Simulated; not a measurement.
**ThP: from pressures at one cell to lattice constants**

```cif
data_structure
_symmetry_space_group_name_H-M 'Fm-3m'
_symmetry_Int_Tables_number 225
_cell_length_a 5.8270
_cell_length_b 5.8270
_cell_length_c 5.8270
_cell_angle_alpha 90.000
_cell_angle_beta 90.000
_cell_angle_gamma 90.000
_cell_volume 197.85
loop_
_atom_site_label
_atom_site_type_symbol
_atom_site_symmetry_multiplicity
_atom_site_Wyckoff_symbol
_atom_site_fract_x
_atom_site_fract_y
_atom_site_fract_z
_atom_site_occupancy
Th1 Th 4 a 0.00000 0.00000 0.00000 1
P1 P 4 b 0.50000 0.00000 0.00000 1
```

The runs use the primitive cell with vectors (0.000, 2.913, 2.913), (2.913, 0.000, 2.913), (2.913, 2.913, 0.000) Å, to which the k mesh refers.

The cell is COD entry 2300553, as deposited and not checked against the literature; nothing was relaxed.

No spin–orbit coupling, which matters for the heavy atoms here.

All-electron LAPW, scalar-relativistic.

Numerical set-up: a Γ-centred 12×12×12 k mesh, Fermi–Dirac smearing of 0.03 eV, basis error target 0.25 meV/atom, no spin polarisation.

With PBE, a Birch–Murnaghan fit over five volumes gives V0 = 25.12 Å³/atom, B0 = 112.4 GPa and B0′ = 4.24. At the listed cell (24.73 Å³/atom) the functionals give these pressures:

```tsv
functional	P (GPa)
PBE	1.80
LDA	-3.15
PBEsol	-1.54
r²SCAN	2.60
```

**Question.** Taking the stiffness at this cell, B = B0 + B0′P = 120.0 GPa, to hold for all functionals, estimate each one's zero-pressure volume for this shape.

**Answer.** Murnaghan's form from the cell, V0 = V (1 − B0′P/B)^(−1/B0′), gives LDA 24.12, PBEsol 24.42, r²SCAN 25.30 Å³/atom, against 25.12 for PBE; in length, LDA -1.3 %, PBEsol -0.9 %, r²SCAN +0.2 % from PBE. Each functional's own stiffness differs, by 20 to 30 % at times, and the shifts of volume are uncertain by as much.

**Question.** A second LDA run at V/V(cell) = 1.04 gives -7.16 GPa. Use both LDA points to improve its estimate.

**Answer.** The mean modulus over that step is −ΔP/Δln V = 102 GPa. A Murnaghan curve with the same B0′ through both points has B0 = 124 GPa and V0 = 24.08 Å³/atom, which replaces the first estimate of 24.12.

**Question.** A second r²SCAN run at V/V(cell) = 0.96 gives 8.22 GPa. Use both r²SCAN points to improve its estimate.

**Answer.** The mean modulus over that step is −ΔP/Δln V = 138 GPa. A Murnaghan curve with the same B0′ through both points has B0 = 115 GPa and V0 = 25.27 Å³/atom, which confirms the first estimate of 25.30.

Cost: 10 timed runs behind this (inputs of 2 atoms) took 12 to 47 s of wall time each (median 32 s), on one thread of Intel Xeon Platinum 8488C (Sapphire Rapids), where recorded. Some hosts were shared, so the times are rough. The program was a development build.
